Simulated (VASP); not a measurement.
# RbCl (Fm-3m) in VASP: notebook, part 2 of 2

VASP 6.6.1. The steps go on from the part before.

## (5) Atomic charges, PBEsol+D4, spin-orbit coupling, no magnetisation

INCAR

```
SYSTEM = RbCl
PREC = Accurate
ENCUT = 520
EDIFF = 1E-6
ISMEAR = 0
SIGMA = 0.01
LREAL = .False.
LASPH = .True.
NELM = 100
ALGO = Normal
ISIF = 2
LWAVE = .False.
LCHARG = .True.
LNONCOLLINEAR = .True.
MAGMOM = 0 0 0 0 0 0
LORBIT = 11
LSORBIT = .True.
GGA_COMPAT = .False.
GGA = PS
IVDW = 13
LVHAR = .True.
```

KPOINTS

```
Automatic mesh
0
Gamma
  5 5 5
  0 0 0
```

POSCAR

```
RbCl
4.6301
    0.000000000000      0.707112157405      0.707112157405
    0.707112157405      0.000000000000      0.707112157405
    0.707112157405      0.707112157405      0.000000000000
Rb Cl
1 1
Direct
    0.0000000000      0.0000000000      0.0000000000
    0.5000000000      0.5000000000      0.5000000000
```

Potentials or basis: VASP PAW PBE potentials, release 64 (Rb_sv, Cl).

On the command line:

```
$ cat potpaw_PBE.64/Rb_sv/POTCAR potpaw_PBE.64/Cl/POTCAR > POTCAR
$ mpirun -np 1 vasp_ncl > vasp.out
```

OUTCAR:

```text
SYSTEM = RbCl
   PREC = Accurate
   ENCUT = 520
   EDIFF = 1E-6
   ISMEAR = 0
   LREAL = .False.
   LASPH = .True.
   NELM = 100
   ISIF = 2
   LNONCOLLINEAR = .True.
   LORBIT = 11
   LSORBIT = .True.
   GGA = PS
   IVDW = 13

 ion  position               nearest neighbor table
   1  0.000  0.000  0.000-   2 3.27   2 3.27   2 3.27   2 3.27   2 3.27   2 3.27
   2  0.500  0.500  0.500-   1 3.27   1 3.27   1 3.27   1 3.27   1 3.27   1 3.27

  LATTYP: Found a face centered cubic cell.
 ALAT       =     6.5480000000

  Lattice vectors:

 A1 = (   0.0000000000,   3.2740000000,   3.2740000000)
 A2 = (   3.2740000000,   0.0000000000,   3.2740000000)
 A3 = (   3.2740000000,   3.2740000000,   0.0000000000)

Analysis of symmetry for initial positions (statically):
=====================================================================
 Subroutine PRICEL returns:
 Original cell was already a primitive cell.

 Routine SETGRP: Setting up the symmetry group for a
 face centered cubic supercell.

 Subroutine GETGRP returns: Found 48 space group operations
 (whereof 48 operations were pure point group operations)
 out of a pool of 48 trial point group operations.

The static configuration has the point symmetry O_h .

Analysis of symmetry for dynamics (positions and initial velocities):
[... 497 lines left out ...]
     0.0000000     0.0000000     0.0000000     0.0000000     0.0000000     0.0000000     0.0000000
     0.0000000     0.0000000     0.0000000     0.0000000     0.0000000     0.0000000     0.0000000

 Ion:    2  E_soc:     -0.0030288
 l=   1
     0.0000000    -0.0005048    -0.0005048
    -0.0005048     0.0000000    -0.0005048
    -0.0005048    -0.0005048     0.0000000
 l=   2
     0.0000000     0.0000000     0.0000000     0.0000000     0.0000000
     0.0000000     0.0000000     0.0000000     0.0000000     0.0000000
     0.0000000     0.0000000     0.0000000     0.0000000     0.0000000
     0.0000000     0.0000000     0.0000000     0.0000000     0.0000000
     0.0000000     0.0000000     0.0000000     0.0000000     0.0000000
 l=   3
     0.0000000     0.0000000     0.0000000     0.0000000     0.0000000     0.0000000     0.0000000
     0.0000000     0.0000000     0.0000000     0.0000000     0.0000000     0.0000000     0.0000000
     0.0000000     0.0000000     0.0000000     0.0000000     0.0000000     0.0000000     0.0000000
     0.0000000     0.0000000     0.0000000     0.0000000     0.0000000     0.0000000     0.0000000
     0.0000000     0.0000000     0.0000000     0.0000000     0.0000000     0.0000000     0.0000000
     0.0000000     0.0000000     0.0000000     0.0000000     0.0000000     0.0000000     0.0000000
     0.0000000     0.0000000     0.0000000     0.0000000     0.0000000     0.0000000     0.0000000

 total charge

# of ion       s       p       d       tot
------------------------------------------
    1        1.938   5.353   0.024   7.314
    2        1.579   3.537   0.000   5.116
--------------------------------------------------
tot          3.517   8.890   0.024  12.430

 magnetization (x)

# of ion       s       p       d       tot
------------------------------------------
    1        0.000   0.000   0.000   0.000
    2        0.000   0.000   0.000   0.000
--------------------------------------------------
tot          0.000   0.000   0.000   0.000

 magnetization (y)

# of ion       s       p       d       tot
------------------------------------------
    1        0.000   0.000   0.000   0.000
    2        0.000   0.000   0.000   0.000
--------------------------------------------------
tot          0.000   0.000   0.000   0.000

 magnetization (z)

# of ion       s       p       d       tot
------------------------------------------
    1        0.000   0.000   0.000   0.000
    2        0.000   0.000   0.000   0.000
--------------------------------------------------
tot          0.000   0.000   0.000   0.000
```

OSZICAR:

```text
N       E                     dE             d eps       ncg     rms          rms(c)
DAV:   1     0.989508080474E+02    0.98951E+02   -0.69324E+03   480   0.115E+03
DAV:   2     0.294839129137E+00   -0.98656E+02   -0.94645E+02   696   0.218E+02
DAV:   3    -0.708068050460E+01   -0.73755E+01   -0.73451E+01   728   0.618E+01
DAV:   4    -0.722535961266E+01   -0.14468E+00   -0.14458E+00   712   0.840E+00
DAV:   5    -0.722843972760E+01   -0.30801E-02   -0.30800E-02   664   0.101E+00    0.352E+00
DAV:   6    -0.692664681972E+01    0.30179E+00   -0.54093E-01   552   0.408E+00    0.264E+00
DAV:   7    -0.690791892440E+01    0.18728E-01   -0.13998E-01   592   0.215E+00    0.163E+00
DAV:   8    -0.691552316234E+01   -0.76042E-02   -0.15569E-02   720   0.692E-01    0.887E-01
DAV:   9    -0.692097043382E+01   -0.54473E-02   -0.40295E-03   528   0.530E-01    0.135E-01
DAV:  10    -0.692204633643E+01   -0.10759E-02   -0.11198E-03   584   0.209E-01    0.730E-02
DAV:  11    -0.692235682814E+01   -0.31049E-03   -0.27884E-04   536   0.126E-01    0.144E-02
DAV:  12    -0.692236643349E+01   -0.96054E-05   -0.92355E-06   688   0.214E-02    0.691E-03
DAV:  13    -0.692237269509E+01   -0.62616E-05   -0.54746E-06   544   0.160E-02    0.387E-03
DAV:  14    -0.692237379023E+01   -0.10951E-05   -0.15713E-06   472   0.859E-03    0.149E-03
DAV:  15    -0.692237379257E+01   -0.23390E-08   -0.75710E-08   440   0.221E-03
   1 F= -.70541392E+01 E0= -.70541392E+01  d E =-.472827E-48  mag=     0.0000    -0.0000    -0.0000
```

It took 2.2 min on 1 thread of Intel Xeon Platinum 8175M at 2.50GHz (Skylake/Cascade Lake), shared host; peak memory 0.38 GiB.

What came out:

| Property | Result |
| --- | --- |
| Free energy | -7.0541 eV |
| Pressure | -0.3 GPa |
| Valence electrons inside the program's atomic spheres | Rb 7.31; Cl 5.12 |
| Dispersion energy per atom | -0.066 eV |

Caveat: the PAW data sets were made with another functional, which shifts forces and pressure a little.

## (6) Single point, PBE

INCAR

```
ALGO = Normal ; EDIFF = 1E-7
ENCUT = 520 ; GGA = PE
ISIF = 2 ; ISMEAR = 0
LASPH = True ; LCHARG = False
LREAL = False ; LWAVE = False
NBANDS = 15 ; NELM = 80
PREC = Accurate ; SIGMA = 0.1
```

KPOINTS

```
k-points
0
Gamma
  7 7 7
```

POSCAR

```
RbCl
1.0
    0.0000000000      3.2740000000      3.2740000000
    3.2740000000      0.0000000000      3.2740000000
    3.2740000000      3.2740000000      0.0000000000
Rb Cl
1 1
Cartesian
    0.0000000000      0.0000000000      0.0000000000
    3.2740000000      3.2740000000      3.2740000000
```

Potentials or basis: VASP PAW PBE potentials, release 64 (Rb_sv, Cl).

On the command line:

```
$ cat potpaw_PBE.64/Rb_sv/POTCAR potpaw_PBE.64/Cl/POTCAR > POTCAR
$ mpirun -np 1 vasp_std > vasp.out
```

Wall time 13 s (1 thread of AMD EPYC 9R45 (Zen 5), shared host); peak memory 0.17 GiB.

The run converged. Its results:

```
Free energy            : -6.6582 eV
Pressure               : 1.2 GPa
Band gap on the k mesh : 5.05 eV, direct
```

Levels at points of the mesh, in eV from the valence-band top:
| k point | band 6 | band 7 | band 8 | band 9 | band 10 | band 11 |
| --- | --- | --- | --- | --- | --- | --- |
| (0.00, 0.00, 0.00) | 0.00 | 0.00 | 0.00 | 5.05 | 8.00 | 8.00 |

Caveat: an odd mesh through Γ misses points on the zone boundary, where band edges often lie.

## (7) Overview

| task | level | potentials or basis | spin | cell | k mesh | smearing | grid for exact exchange (PRECFOCK) | exchange at q = 0 | other keys | mesh quality | gap on the mesh (eV) | pressure (GPa) |
| --- | --- | --- | --- | --- | --- | --- | --- | --- | --- | --- | --- | --- |
| single point | PBEsol | VASP PAW PBE potentials, release 54 (Rb_sv, Cl) | off | as given | 7 × 7 × 7 | gaussian 0.1 eV | - | - | - | not flagged | 4.89 | 0.0 |
| relaxation of the atoms | HF+D4 | VASP PAW PBE potentials, release 64 (Rb_sv, Cl) | off | atoms relaxed from: volume scaled by 0.8 | 4 × 4 × 4 | tetrahedron | Fast | truncated | NBANDS = 9 | coarse | 14.23 | 10.5 |
| atomic charges | PBEsol+D4 | VASP PAW PBE potentials, release 64 (Rb_sv, Cl) | SOC, no magnetisation | as given | 5 × 5 × 5 | gaussian 0.01 eV | - | - | - | not flagged | - | -0.3 |
| single point | PBE | VASP PAW PBE potentials, release 64 (Rb_sv, Cl) | off | as given | 7 × 7 × 7 | gaussian 0.1 eV | - | - | - | not flagged | 5.05 | 1.2 |

Alike in all rows: cutoff (eV) 520.

Caveats: some runs use coarse meshes; the PAW data sets were made with another functional, which shifts forces and pressure a little (some runs); an odd mesh through Γ misses points on the zone boundary, where band edges often lie (some runs); the relaxation stopped at its first step, so nothing moved (some runs).

Total energies depend on the potentials used, so only differences within one code and one set of settings carry meaning.
